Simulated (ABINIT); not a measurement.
# BiO: band structure with PBE

Crystal: BiO.

```
Bi O
1.0
     1.99990    1.15464    3.12233
    -1.99990    1.15464    3.12233
     0.00000   -2.30928    3.12233
Bi O
1 1
Direct
  0.00727 0.00727 0.00727
  0.26773 0.26773 0.26773
```

The cell comes from a database or a generator and needn't be the stable form of this composition.

```
Program             : ABINIT 10.8.3 (patched build)
Task                : band structure
Functional          : PBE
Potentials or basis : JTH PAW PBE v2.0
Cutoff              : 626 eV
k mesh              : 8 × 8 × 8
Occupations         : fermi-dirac, width 0.05 eV
Spin                : no spin polarisation
Fine-grid cutoff    : 1224.51 eV
```

- Pressure: 0.1 GPa
- Largest force: 0.015 eV/Å
- Band gap on the k mesh: none (metal or under the smearing width)
- Valence electrons inside the program's atomic spheres: Bi 12.03; O 4.45

Forces in eV/Å, atoms in the order of the input:
```
Bi   0.000  0.000  0.015
O    0.000  0.000 -0.015
```

Levels at the corners of the path, in eV from the Fermi level:
```
point  band 6  band 7  band 8  band 9  band 10  band 11  band 12  band 13  band 14  band 15
    Γ  -19.68  -10.38   -4.38   -4.38    -4.12     2.08     2.08     2.38     5.32     9.93
    L  -18.99  -11.51   -4.90   -4.69    -4.59     0.17     2.47     2.79     6.59     9.01
   B1  -18.75  -11.50   -6.04   -5.90    -2.42     0.07     0.56     2.89     6.22     9.91
```

Run time: 96 s on 1 thread of Intel(R) Xeon(R) Platinum 8259CL CPU @ 2.50GHz (Skylake/Cascade Lake), on a shared host, peak memory 0.16 GiB.

Caveat: spin-orbit coupling is left out, which moves the levels of the heavy elements; an odd number of electrons without spin polarisation forces a metal; a magnetic or distorted state may lie lower.
